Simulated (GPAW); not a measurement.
Here is a GPAW 26.7.0 calculation.

Contents of run.py:

```python
from ase import Atoms
from ase.eos import EquationOfState
from ase.io import Trajectory
from ase.units import GPa
from gpaw import GPAW, PW

atoms = Atoms(['Sn', 'As'],
              cell=[[0.0, 2.8405, 2.8405],
                    [2.8405, 0.0, 2.8405],
                    [2.8405, 2.8405, 0.0]],
              scaled_positions=[[0.0, 0.0, 0.0],
                                [0.5, 0.5, 0.5]],
              pbc=True)

traj = Trajectory('eos.traj', 'w')
volumes, energies = [], []
for x in [0.94, 0.96, 0.98, 1.0, 1.02, 1.04, 1.06]:
    a = atoms.copy()
    a.set_cell(atoms.cell * x**(1 / 3), scale_atoms=True)
    calc = GPAW(mode=PW(600),
                xc='PBE',
                kpts={'size': (8, 8, 8), 'gamma': True},
                occupations={'name': 'fermi-dirac', 'width': 0.05},
                nbands=18,
                convergence={'density': 1e-05, 'energy': 1e-05},
                maxiter=150,
                txt=f'eos-{x:.2f}.txt')
    a.calc = calc
    energies.append(a.get_potential_energy(force_consistent=True))
    volumes.append(a.get_volume())
    p = -a.get_stress()[:3].mean() / GPa
    calc.write(f'eos-{x:.2f}.gpw')
    traj.write(a)
    print(f'{x:.2f} {volumes[-1]:10.4f} A^3 {energies[-1]:14.6f} eV {p:9.3f} GPa', flush=True)

v0, e0, B = EquationOfState(volumes, energies, eos='birchmurnaghan').fit()
print(f'V0 = {v0:.4f} A^3, E0 = {e0:.6f} eV, B0 = {B / GPa:.2f} GPa')
```

Potentials or basis: GPAW PAW data sets (gpaw-data 1.2.1), pw.

Run with:

```console
$ OMP_NUM_THREADS=1 python run.py
```

Question: What does it give for the bulk modulus?

Answer: 63 GPa (rough).

Question: What does it give for the equilibrium volume?

Answer: 24.44 Å³/atom (rough: see the caveat).

Energy against volume, from the lowest point:
```
volume (Å³/atom)  energy (meV/atom)
          21.543              84.59
          22.002              57.58
          22.460              36.51
          22.918              20.72
          23.377               9.65
          23.835               2.87
          24.294               0.00
```

Caveat: the minimum lies near or beyond the end of the volumes run.

Run time: the PBE equation of state behind this (2 atoms in its input) took 1.8 min of wall time on one thread of Arm Neoverse V1. The host was shared with other jobs.
